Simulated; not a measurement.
A plane-wave DFT run (scalar-relativistic PAW potentials unless the input names others): input and command.

```yaml
crystal:
  lattice:
    - [-3.0220493777, 3.0220493777, 5.9922355412]
    - [3.0220493777, -3.0220493777, 5.9922355412]
    - [3.0220493777, 3.0220493777, -5.9922355412]
  atoms:
    - { symbol: Zn, position: [0.0, 0.0, 0.0] }
    - { symbol: Si, position: [0.5, 0.5, 0.0] }
    - { symbol: Cu, position: [0.75, 0.25, 0.5] }
    - { symbol: Cu, position: [0.25, 0.75, 0.5] }
    - { symbol: Te, position: [0.3886791919, 0.8714205561, 0.0] }
    - { symbol: Te, position: [0.8714205561, 0.3886791919, 0.0] }
    - { symbol: Te, position: [0.6113208081, 0.6113208081, 0.4827413643] }
    - { symbol: Te, position: [0.1285794439, 0.1285794439, 0.5172586357] }
basis:
  ecutwfc: 420
kpoints:
  mp_grid: { grid: [1, 1, 1] }
hamiltonian:
  xc: pbe
scf:
  occupations: { method: gaussian, width: 0.01 }
  max_iter: 75
output:
  forces: true
  eigenvalues: true
  stress: true
```

```bash
dft run input.yaml --threads 1 --pin off --max-ram 2560MiB --backend cpu --events-out ev --progress --plain --runs-dir out
```

Abridged log:
```
Basis set: ecut = 420 eV, 4277 PW (Γ), exchange–correlation on 100×100×100 points (8 copies of the dense FFT grid, shifted against one another)
Bands: 71, of which v1, the nominal top of the filled ones, is band 59 counted from 1 (58 counted from 0)
Symmetry: 8 space group operations
k-points: 1
SCF iter   1: F=—  HF=-45123.556194 eV  |F-HF|=—  |Δ(HF+E_count)|=         —  Δρ=9.17e-3  dr2=2.22e-1  ethr=1.77e-3  ⟨swp⟩=6.0  Hψ=273  notcnv=0  defer=2
SCF iter   2: F=—  HF=-45123.523395 eV  |F-HF|=—  |Δ(HF+E_count)|=   3.28e-2  Δρ=5.71e-3  dr2=9.48e-2  ethr=1.88e-4  ⟨swp⟩=3.0  Hψ=127  notcnv=0  defer=3
SCF iter   3: F=—  HF=-45123.524875 eV  |F-HF|=—  |Δ(HF+E_count)|=   1.48e-3  Δρ=8.75e-3  dr2=1.09e-1  ethr=8.04e-5  ⟨swp⟩=3.0  Hψ=141  notcnv=0
automatic band count: iteration 3 solves 68 bands in place of 71: the levels show a gap, and the empty bands left out lie too high to hold charge; the band table lists the bands solved (type scf.n_extra_bands for more)
SCF iter   4: F=—  HF=-45123.504359 eV  |F-HF|=—  |Δ(HF+E_count)|=   2.05e-2  Δρ=9.27e-4  dr2=3.68e-3  ethr=8.04e-5  ⟨swp⟩=2.0  Hψ=101  notcnv=0  defer=3
SCF iter   5: F=—  HF=-45123.504912 eV  |F-HF|=—  |Δ(HF+E_count)|=   5.53e-4  Δρ=3.55e-4  dr2=5.97e-4  ethr=3.12e-6  ⟨swp⟩=2.0  Hψ=98  notcnv=0  defer=3
SCF iter   6: F=—  HF=-45123.505188 eV  |F-HF|=—  |Δ(HF+E_count)|=   2.76e-4  Δρ=3.06e-4  dr2=1.90e-4  ethr=5.06e-7  ⟨swp⟩=2.0  Hψ=99  notcnv=0  defer=3
SCF iter   7: F=—  HF=-45123.505252 eV  |F-HF|=—  |Δ(HF+E_count)|=   6.41e-5  Δρ=1.94e-4  dr2=4.94e-5  ethr=1.61e-7  ⟨swp⟩=2.0  Hψ=96  notcnv=0  defer=3
SCF iter   8: F=—  HF=-45123.505286 eV  |F-HF|=—  |Δ(HF+E_count)|=   3.37e-5  Δρ=5.57e-5  dr2=5.69e-6  ethr=4.19e-8  ⟨swp⟩=2.0  Hψ=92  notcnv=0  defer=3
SCF iter   9: F=—  HF=-45123.505291 eV  |F-HF|=—  |Δ(HF+E_count)|=   4.89e-6  Δρ=3.32e-5  dr2=2.06e-6  ethr=4.82e-9  ⟨swp⟩=2.0  Hψ=96  notcnv=0  defer=3
SCF iter  10: F=-45123.505292 eV  HF=-45123.505292 eV  |F-HF|=8.62e-9  |Δ(HF+E_count)|=   5.97e-7  Δρ=6.71e-6  dr2=9.51e-8  ethr=8.47e-11  ⟨swp⟩=9.0  Hψ=356  notcnv=0
SCF 1 converged in 10 iterations: F = -45123.505292 eV  dr2 = 9.51e-8
SCF converged after 10 iterations
Free energy (F): -45123.505292 eV
Harris-Foulkes:  -45123.505292 eV  (|F-HF|=8.62e-9)
Internal energy: -45123.505292 eV  (E = F + TS)
E sigma→0 (E₀):  -45123.505292 eV
Fermi energy:    8.260330 eV
--- Forces (eV/Å), atoms counted from 1 ---
  atom   1  Zn     0.00000000     0.00000000     0.00000000
  atom   2  Si     0.00000000     0.00000000     0.00000000
  atom   3  Cu     0.00000000     0.00000000     0.00000000
  atom   4  Cu     0.00000000     0.00000000     0.00000000
  atom   5  Te    -0.18989348     0.18989348    -1.08164816
  atom   6  Te     0.18989348    -0.18989348    -1.08164816
  atom   7  Te    -0.18989348    -0.18989348     1.08164816
  atom   8  Te     0.18989348     0.18989348     1.08164816
--- Stress (GPa, compression-positive) ---
        4.681609       0.000000       0.000000
        0.000000       4.681609       0.000000
        0.000000       0.000000      -6.196033
  P = ⅓ Tr σ = 1.0557 GPa (10.557 kbar)
```

Task: Find the fault.

Result: The fault is one k-point for a small cell (kpoints.mp_grid.grid: [8, 8, 8] → [1, 1, 1], the first being the value of the sound run). Setting it back cures it. The run converged all the same, with an energy at zero smearing 364 meV/atom above the reference's, pressure 1.06 GPa, largest force 1.114 eV/Å, gap on the mesh 0.12 eV, so convergence alone doesn't show that an input is right. A reference run on usual settings, whose relaxation ended at this geometry, converged, and the end of its own relaxation has pressure 0.00 GPa, largest force 0.001 eV/Å, gap on the mesh 0.17 eV.

It took 2.9 s on 1 thread of Arm Neoverse V1, with other jobs on the host, peak memory 0.41 GiB.